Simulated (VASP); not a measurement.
The system is TbS.

```xyz
2
Lattice="0.0000 2.7580 2.7580 2.7580 0.0000 2.7580 2.7580 2.7580 0.0000" Properties=species:S:1:pos:R:3 pbc="T T T"
Tb    0.0000    0.0000    0.0000
S     2.7580    2.7580    2.7580
```

| Quantity | Value |
| --- | --- |
| Program | VASP 6.6.1 |
| Task | relaxation of cell and atoms |
| Functional | r2SCAN |
| Potentials or basis | VASP PAW PBE potentials, release 64 (Tb, S) |
| Cutoff | 600 eV |
| k mesh | 8 × 8 × 8 |
| Occupations | gaussian, width 0.05 eV |
| Spin | collinear spin, ferromagnetic start |
| Starting moments | [6.0, 0.0] μB |

At the start: pressure 2.7 GPa; volume 20.98 Å³/atom.

How do energy, volume and symmetry change on relaxing?

Over 3 steps the energy falls by 4.5 meV/atom and the volume is 21.56 Å³/atom (+2.8 %); space group Fm-3m (No. 225, to 0.05 Å); moment 5.75 μB per cell.

Step by step:
| step | energy change (eV) | largest force (eV/Å) | pressure (GPa) | volume (Å³) |
| --- | --- | --- | --- | --- |
| 1 | 0.0000 | 0.0000 | 2.67 | 41.96 |
| 2 | -0.0032 | 0.0000 | -1.86 | 44.11 |
| 3 | -0.0091 | 0.0000 | 0.04 | 43.12 |

Final structure:
```
Tb S
1.0
     0.00000    2.78314    2.78314
     2.78314    0.00000    2.78314
     2.78314    2.78314    0.00000
Tb S
1 1
Direct
  0.00000 0.00000 0.00000
  0.50000 0.50000 0.50000
```

Caveat: the magnetic or orbital state may not be the lowest; the PAW data sets were made with another functional, which shifts forces and pressure a little; without U or exact exchange the f levels are misplaced, which can close gaps and shift moments and volumes.

Run time: the r2SCAN cell relaxation behind this (2 atoms in its input) took 15 min (wall time) on one MPI rank of Intel Xeon Platinum 8259CL (Skylake/Cascade Lake). Command: `mpirun -np 1 vasp_std > vasp.out`. The host was shared with other jobs, which can slow a run.
